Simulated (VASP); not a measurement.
# SnS: restarted molecular dynamics, 2 variants

SnS, Pnma (no. 62), 8 atoms in the cell. PBE, molecular dynamics; PAW potentials Sn, S (PBE set).

| Restart from | Temperature at the end (K) | The same without a restart (K) | Potential energy at the end (eV/atom) | The same without a restart (eV/atom) | Electronic steps in the first step after the restart | Time (s) |
|---|---|---|---|---|---|---|
| CONTCAR with velocities, WAVECAR read | 512.0 | 512.0 | -4.31435 | -4.31435 | 4 | 149 |
| CONTCAR with velocities, no WAVECAR | 512.0 | 512.0 | -4.31435 | -4.31435 | 15 | 144 |

Limits: 120 fs of 8 atoms are too short for converged averages; the cell is only 4.0 Å across, so each atom moves in step with near copies of itself.

## Input of the first row

INCAR.step1:
```
SYSTEM = SnS
GGA = PE
PREC = Normal
ENCUT = 260
EDIFF = 1E-6
NELMIN = 4
NELM = 60
ALGO = Normal
LREAL = Auto
LASPH = .True.
ISMEAR = 0
SIGMA = 0.05
ISYM = 0
LWAVE = .True.
LCHARG = .False.
IBRION = 0
NSW = 30
POTIM = 2.0
TEBEG = 1000
ISIF = 2
RANDOM_SEED = 352061 0 0
MDALGO = 2
SMASS = -3
KPAR = 2
```

INCAR.step2, as INCAR.step1 but for:
```
- LWAVE = .True.
+ LWAVE = .False.
```

KPOINTS:
```
k-points
0
Gamma
  1 3 3
```

POSCAR.step1:
```
SnS
1.0
   11.2000000000      0.0000000000      0.0000000000
    0.0000000000      3.9870000000      0.0000000000
    0.0000000000      0.0000000000      4.3340000000
Sn S
4 4
Direct
    0.8806000000      0.7500000000      0.8802000000
    0.6194000000      0.2500000000      0.3802000000
    0.3806000000      0.7500000000      0.6198000000
    0.1194000000      0.2500000000      0.1198000000
    0.1492000000      0.7500000000      0.5207000000
    0.3508000000      0.2500000000      0.0207000000
    0.6492000000      0.7500000000      0.9793000000
    0.8508000000      0.2500000000      0.4793000000
```

Commands (each step's output is kept before the next begins):
```
cat potpaw_PBE.64/Sn/POTCAR potpaw_PBE.64/S/POTCAR > POTCAR
cp INCAR.step1 INCAR
cp POSCAR.step1 POSCAR
mpirun -np 2 vasp_std > vasp.out
cp CONTCAR POSCAR
cp INCAR.step2 INCAR
mpirun -np 2 vasp_std > vasp.out
```

Changes of the last row against the first:
```
(step 1)
- LWAVE = True
+ LWAVE = False
```

VASP 6.6.1 took 149 s on 2 cores (AMD EPYC 7R13 (Zen 3)), a shared host.
